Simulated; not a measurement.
## Which functional gives which lattice for LuAl2Ge2?

Starting cell:

```yaml
crystal:
  lattice:
    - [4.21221, 0.00000, 0.00000]
    - [-2.10610, 3.64788, 0.00000]
    - [0.00000, 0.00000, 6.45205]
  atoms:
    - { symbol: Lu, position: [0.00000, 0.00000, 0.00000] }
    - { symbol: Al, position: [0.33333, 0.66667, 0.64743] }
    - { symbol: Al, position: [0.66667, 0.33333, 0.35257] }
    - { symbol: Ge, position: [0.33333, 0.66667, 0.24870] }
    - { symbol: Ge, position: [0.66667, 0.33333, 0.75130] }
```

Plane waves and PAW, scalar-relativistic (no spin–orbit coupling), 6×6×4 k-mesh. No spin polarisation. In the setting of the table the starting cell (space group P-3m1) has 4.212 × 4.212 × 6.452 Å, angles 90.0 / 90.0 / 120.0°. Each functional was followed to zero pressure with shape and atoms relaxed, then fitted over four more volumes within ±4 % of it.

(1) What cell, stiffness and gap does each give?

Results:

(1) 
| functional | V0 (Å³/atom) | cell | B0 (GPa) | B′ from the pressures | gap on the mesh | cutoff (eV) |
| --- | --- | --- | --- | --- | --- | --- |
| PBE + D4 | 19.80 | 4.210 × 4.210 × 6.449 Å, angles 90.0 / 90.0 / 120.0° | 80 | 4.5 | zero (metallic on this mesh) | 420 |
| revPBE | 20.84 | 4.281 × 4.281 × 6.568 Å, angles 90.0 / 90.0 / 120.0° | 67 | – | zero (metallic on this mesh) | 420 |
| r2SCAN + rVV10 | 19.82 | 4.199 × 4.199 × 6.492 Å, angles 90.0 / 90.0 / 120.0° | 84 | 4.2 | zero (metallic on this mesh) | 500 |

The volumes span 5.3 %, from PBE + D4 to revPBE. The stiffness doesn't follow the volume steadily: stiffest r2SCAN + rVV10 (84 GPa at 19.82 Å³/atom), softest revPBE (67 GPa at 20.84 Å³/atom), yet r2SCAN + rVV10 is stiffer than PBE + D4 in a larger cell (84 against 80 GPa). B′ is left blank where a third-order fit to these five points leaves it in doubt. Pairwise dispersion terms leave out the screening by a metal's electrons, and so tend to pull metals in too far.

Points behind the fit for PBE + D4:

```
V (Å³/atom)  E − Emin (meV/atom)  P (GPa)
     19.004                 8.51     3.56
     19.400                 2.06     1.68
     19.796                 0.00     0.00
     20.192                 1.89    -1.51
     20.588                 7.36    -2.86
```

Timing: 18 of the runs behind this (inputs of 5 atoms) took 2 to 9.7 s of wall time each (median 4 s), on 8 threads of Arm Neoverse V2. Launch command: `dft run input.yaml --threads 8 --pin off --max-ram 12288MiB --backend cpu --events-out ev --progress --plain --runs-dir out`. The hosts were shared with other jobs. The program was a development build.
